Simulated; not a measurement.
A relaxation computed with an electronic-structure code, from input to last step.

```yaml
crystal:
  lattice:
    - [-1.7513402296, 1.7513402296, 3.3024227451]
    - [1.7513402296, -1.7513402296, 3.3024227451]
    - [1.7513402296, 1.7513402296, -3.3024227451]
  atoms:
    - { symbol: Sr, position: [0.0, 0.0, 0.0] }
    - { symbol: O, position: [0.3884619004, 0.3884619004, 0.0] }
    - { symbol: O, position: [0.6115380996, 0.6115380996, 0.0] }
basis:
  ecutwfc: 500
kpoints:
  mp_grid: { grid: [10, 10, 10] }
hamiltonian:
  xc: r2scan
scf:
  occupations: { method: gaussian, width: 0.02 }
output:
  forces: true
  stress: true
  eigenvalues: true
relax:
  adjacent_minimum: "off"
  f_tol: 0.01
  max_steps: 30
  cell: { stress_tol: 0.1, fix: [volume] }
```

```bash
dft run input.yaml --threads 1 --pin off --max-ram 2560MiB --backend cpu --events-out ev --progress --plain --runs-dir out
```

Method: DFT r2SCAN, scalar-relativistic, plane waves, PAW.

The volume is held at 0.97 times that of the relaxed cell.

Of 5 frames 4 are shown, positions in Å and forces in eV/Å; the SCF threshold varies from step to step. Steps run on the plane waves of an earlier cell, with a Pulay correction in the pressure. The basis is chosen afresh for the last frame, the zero of the energies, and at times for earlier ones too; energy and pressure step there, also at an unchanged geometry.

```xyz
3
Lattice="-1.7513 1.7513 3.3024 1.7513 -1.7513 3.3024 1.7513 1.7513 -3.3024" Properties=species:S:1:pos:R:3:forces:R:3 pbc="T T T" step=1 free_energy_over_end_meV_per_atom=0.64 pressure_GPa=3.31
Sr    0.0000    0.0000    0.0000    0.0000    0.0000    0.0000
O     0.0000    0.0000    2.5657    0.0000    0.0000   -0.2981
O     0.0000    0.0000    4.0391    0.0000    0.0000    0.2981
3
Lattice="-1.7546 1.7546 3.2903 1.7546 -1.7546 3.2903 1.7546 1.7546 -3.2903" Properties=species:S:1:pos:R:3:forces:R:3 pbc="T T T" step=2 free_energy_over_end_meV_per_atom=0.08 pressure_GPa=2.98
Sr    0.0000    0.0000    0.0000    0.0000    0.0000    0.0000
O     0.0000    0.0000    2.5510    0.0000    0.0000   -0.1214
O     0.0000    0.0000    4.0296    0.0000    0.0000    0.1214
3
Lattice="-1.7546 1.7546 3.2902 1.7546 -1.7546 3.2902 1.7546 1.7546 -3.2902" Properties=species:S:1:pos:R:3:forces:R:3 pbc="T T T" step=3 free_energy_over_end_meV_per_atom=-0.01 pressure_GPa=2.82
Sr    0.0000    0.0000    0.0000    0.0000    0.0000    0.0000
O     0.0000    0.0000    2.5488    0.0000    0.0000   -0.0127
O     0.0000    0.0000    4.0315    0.0000    0.0000    0.0127
3
Lattice="-1.7543 1.7543 3.2912 1.7543 -1.7543 3.2912 1.7543 1.7543 -3.2912" Properties=species:S:1:pos:R:3:forces:R:3 pbc="T T T" step=5 free_energy_over_end_meV_per_atom=0.00 pressure_GPa=2.81
Sr    0.0000    0.0000    0.0000    0.0000    0.0000    0.0000
O     0.0000    0.0000    2.5495    0.0000    0.0000   -0.0003
O     0.0000    0.0000    4.0328    0.0000    0.0000    0.0003
```

Run time: the r2SCAN fixed-volume relaxation behind this (3 atoms in its input) needed 40 s of wall time on one thread (processor not recorded). The program was a development build.
